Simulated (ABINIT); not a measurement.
## CuO (Tenorite): single point with LDA

Crystal: CuO (Tenorite).

```
CELL_PARAMETERS angstrom
2.34465 -1.71340 0.00000
2.34465 1.71340 0.00000
-0.86055 0.00000 5.05944
ATOMIC_POSITIONS crystal
Cu 0.49680 0.00320 0.50000
Cu 0.00320 0.49680 0.00000
O 0.40560 0.57140 0.75370
O 0.57140 0.40560 0.25370
```

```json
{"Program": "ABINIT 10.8.3 (patched build)", "Task": "single point", "Functional": "LDA", "Potentials or basis": "PseudoDojo NC SR LDA v0.4.1 standard", "Cutoff": "1252 eV", "k mesh": "8 × 8 × 4", "Occupations": "fermi-dirac, width 0.05 eV", "Spin": "no spin polarisation"}
```

```
Pressure                                              : -9.7 GPa
Largest force                                         : 0.810 eV/Å
Band gap on the k mesh                                : none (metal or under the smearing width)
Valence electrons inside the program's atomic spheres : Cu 17.30; O 6.17
```

Forces on the atoms (eV/Å):
```
Cu  -0.567 -0.296  0.213
Cu  -0.567  0.296  0.213
O    0.567 -0.538 -0.213
O    0.567  0.538 -0.213
```

Stress tensor (GPa, compression positive):
```
-10.68   0.00  -0.14
  0.00  -5.87   0.00
 -0.14   0.00 -12.41
```

Levels at points of the mesh, in eV from the Fermi level:
```csv
k point,band 23,band 24,band 25,band 26,band 27,band 28
"(0.00, 0.00, 0.00)",-2.06,-1.57,0.22,0.90,1.67,5.91
"(0.50, 0.00, 0.00)",-1.44,-1.32,-0.06,0.27,4.70,6.15
"(0.50, 0.50, 0.00)",-1.67,-1.13,-0.59,1.05,3.22,6.82
"(0.00, 0.00, 0.50)",-1.42,-1.42,0.22,0.22,3.85,3.85
"(0.50, 0.00, 0.50)",-1.66,-1.52,-0.08,0.73,4.99,6.34
"(0.50, 0.50, 0.50)",-1.21,-1.21,-0.43,-0.43,5.08,5.08
```

It took 100 s on 4 MPI ranks on Arm Neoverse V1 (shared host), peak memory 0.4 GiB a rank.

Caveat: the run has no spin polarisation; semilocal functionals often make such compounds metallic where correlation or magnetic order opens a gap, which also shifts bond lengths. With open d or f shells a metallic result of LDA can be an artefact of self-interaction; +U or a hybrid may open a gap.
